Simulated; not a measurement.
**InO under strains and displacements**

Theory: DFT PBEsol, scalar-relativistic, plane waves, PAW.

Cutoff 420 eV; k points 12×12×4 on the computed 4-atom cell (Γ-centred); Gaussian smearing, width 0.05 eV; no spin polarisation.

Reference cell:

```
In O
1.0
     3.45361    0.00000    0.00000
    -1.72681    2.99092    0.00000
     0.00000    0.00000   15.87710
In O
2 2
Direct
  0.66667 0.33333 0.59002
  0.66667 0.33333 0.40998
  0.00000 0.00000 0.63987
  0.00000 0.00000 0.36013
```

Each variant moves atoms of this cell by the vectors given, if any (Å), and then applies a symmetric strain (tensor components, Cartesian axes). The reference cell isn't relaxed at this level. Energies are per atom at zero smearing, counted from the lowest variant. Pressure is positive in compression.

1. strain (xx yy zz yz xz xy, %) 2.44 2.44 8.44 0.00 0.00 0.00; moves: In1 (0.000, 0.000, -0.129); In2 (0.000, 0.000, 0.129); O3 (0.000, 0.000, 0.168); O4 (0.000, 0.000, -0.168)
2. strain (xx yy zz yz xz xy, %) 2.19 2.19 -6.81 0.00 0.00 0.00; moves: In1 (0.000, 0.000, -0.201); In2 (0.000, 0.000, 0.201); O3 (0.000, 0.000, -0.068); O4 (0.000, 0.000, 0.068)
3. strain (xx yy zz yz xz xy, %) 0.52 2.28 1.18 -1.00 -0.55 0.16; moves: In1 (0.001, -0.088, -0.033); In2 (-0.061, -0.071, -0.010); O3 (0.025, 0.131, -0.006); O4 (0.035, 0.029, 0.049)
4. strain (xx yy zz yz xz xy, %) 1.20 1.20 -0.30 0.00 0.00 0.00; moves: In1 (0.000, 0.000, 0.096); In2 (0.000, 0.000, -0.069); O3 (0.000, 0.000, -0.019); O4 (0.000, 0.000, -0.009)
5. strain (xx yy zz yz xz xy, %) 2.83 0.29 -0.01 2.31 4.00 2.20; moves: In1 (-0.013, -0.007, -0.002); In2 (-0.043, -0.025, -0.058); O3 (0.047, 0.027, 0.072); O4 (0.008, 0.005, -0.012)
6. strain (xx yy zz yz xz xy, %) -0.47 -0.47 2.53 0.00 0.00 0.00; moves: In1 (0.000, 0.000, -0.129); In2 (0.000, 0.000, 0.129); O3 (0.000, 0.000, 0.329); O4 (0.000, 0.000, -0.329)

```
variant  ΔE (meV/atom) P (GPa) largest force (eV/Å) gap on mesh (eV) space group
      1          395.6    -6.60                  3.20              1.13        P-6m2
      2          337.7     0.70                  7.27              0.96        P-6m2
      3           51.2    -1.84                  1.57              0.27           P1
      4              ?        ?                     ?                 ?            ?
      5              ?        ?                     ?                 ?            ?
      6          482.5    -6.23                  4.48              1.36        P-6m2
```

Problem. Give the withheld rows.

Solution.
```json
{"variant": "4", "ΔE (meV/atom)": "0.0", "P (GPa)": "-1.97", "largest force (eV/Å)": "0.93", "gap on mesh (eV)": "0", "space group": "P3m1"}
{"variant": "5", "ΔE (meV/atom)": "36.9", "P (GPa)": "-3.19", "largest force (eV/Å)": "1.27", "gap on mesh (eV)": "0.21", "space group": "Cm"}
```

Each cell of InO holds layers, and where no dispersion correction was added their binding is poorly described. Spin polarisation was left out, and a magnetic state may lie lower.

Timing: 6 timed runs behind this (PBEsol single point; inputs of 4 atoms) needed 11 to 56 s of wall time each (median 13 s), on one thread (processor not recorded). The program was a development build.
